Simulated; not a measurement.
Vibrational response of CsH at 42 GPa

Theory: DFT PBEsol, scalar-relativistic, plane waves, PAW. Settings: 420 eV plane-wave cutoff, Γ-centred 8×8×8 mesh, fixed occupations. No spin polarisation. Phonons by linear response, acoustic sum rule imposed.

The cell, relaxed at 42 GPa:
```yaml
crystal:
  lattice:
    - [3.02578, 0.00000, 0.00000]
    - [0.00000, 3.02578, 0.00000]
    - [0.00000, 0.00000, 3.02578]
  atoms:
    - { symbol: Cs, position: [0.00000, 0.00000, 0.00000] }
    - { symbol: H, position: [0.50000, 0.50000, 0.50000] }
```

Spin–orbit coupling is left out, which matters for heavy elements. Other phases may be more stable at this pressure. The run warned that the force constants aren't converged on this k mesh, so the frequencies and all that is formed from them are rough. The bands were filled as in an insulator; under compression the gap may have closed between mesh points.

Q: Is this structure stable against zone-centre distortions?

A: Yes, at Γ: no optical mode is imaginary. Strains and other wave vectors aren't tested by this run.

Q: List the optical modes at Γ without the LO field (i marks imaginary ones).

A:
```csv
frequency (cm⁻¹),degeneracy,IR intensity of the level ((D/Å)²/amu)
950,3,104.13
```

This CsCl-type form isn't the usual stable structure of the compound at low pressure.

Timing: the PBEsol phonon run behind this needed 16 s (wall time) on one thread (processor not recorded). The program was a development build.
